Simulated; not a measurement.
## How fast does C move in ZrSi$_{2}$?

Computed with an electronic-structure code, DFT PBE, scalar-relativistic, plane waves, PAW. Run with 420 eV cutoff, 4×3×4 k-mesh, Gaussian smearing of 0.10 eV, no spin polarisation.

Host crystal, relaxed:

```
Zr Si
1.0
     1.85259   -7.39401    0.00000
     1.85259    7.39401    0.00000
     0.00000    0.00000    3.67907
Zr Si
2 4
Direct
  0.89467 0.10533 0.75000
  0.10533 0.89467 0.25000
  0.55310 0.44690 0.75000
  0.44690 0.55310 0.25000
  0.25031 0.74969 0.75000
  0.74969 0.25031 0.25000
```

In a supercell of 24 host sites, interstitial C hops to an equivalent place, moving 2.34 Å. Climbing-image nudged elastic band at fixed cell; the order of the saddle wasn't checked, and the small cell leaves errors of about a tenth of an eV.

| image | path (Å) | E − E(0) (eV) |
| --- | --- | --- |
| 0 | 0.00 | 0.000 |
| 1 | 0.44 | 0.378 |
| 2 | 0.87 | 1.260 |
| 3 | 1.31 | 1.767 |
| 4 | 1.74 | 1.259 |
| 5 | 2.18 | 0.377 |
| 6 | 2.62 | 0.000 |

What are the barriers forward and back, and what attempt frequency does the shape suggest?

Forward 1.77 eV, back 1.77 eV, the ends being level. For a sinusoidal profile E_b sin²(πx/l), with the C atom alone moving, ν = (1/l)√(E_b/2m) = 1.1×10¹³ s⁻¹, within an order of magnitude of the customary 10¹³ s⁻¹; a true prefactor needs the vibrations at the minimum and at the saddle.

With ν = 10¹³ s⁻¹, give the forward jump rate along this one path, the wait 1/k for that jump, the diffusivity D ≈ l²k and the distance √(Dt) covered in an hour at 300, 600 and 1000 K, taking the host as solid throughout.

k = ν exp(−E_b/k_BT):
```json
{"T (K)": "300", "k (1/s)": "2.1×10⁻¹⁷", "wait (s)": "4.7×10¹⁶", "D (cm²/s)": "1.2×10⁻³²", "√(Dt) in 1 h (nm)": "6.4×10⁻⁸"}
{"T (K)": "600", "k (1/s)": "0.015", "wait (s)": "69", "D (cm²/s)": "7.9×10⁻¹⁸", "√(Dt) in 1 h (nm)": "1.7"}
{"T (K)": "1000", "k (1/s)": "1.3×10⁴", "wait (s)": "8.0×10⁻⁵", "D (cm²/s)": "6.8×10⁻¹²", "√(Dt) in 1 h (nm)": "1568"}
```

D = l²k holds for six equivalent jumps in three dimensions (z l²k/6) and is a scale otherwise. Long-range transport needs a connected net of such jumps, and traps slow it. D is that of an interstitial already there. An error of 0.1 eV in the barrier changes k by a factor of 48 at 300 K and 3.2 at 1000 K.

Cost: 1 run of about 41 core-minutes, on Oxide Virtual Turin-like Processor (Zen 5) (shared hosts).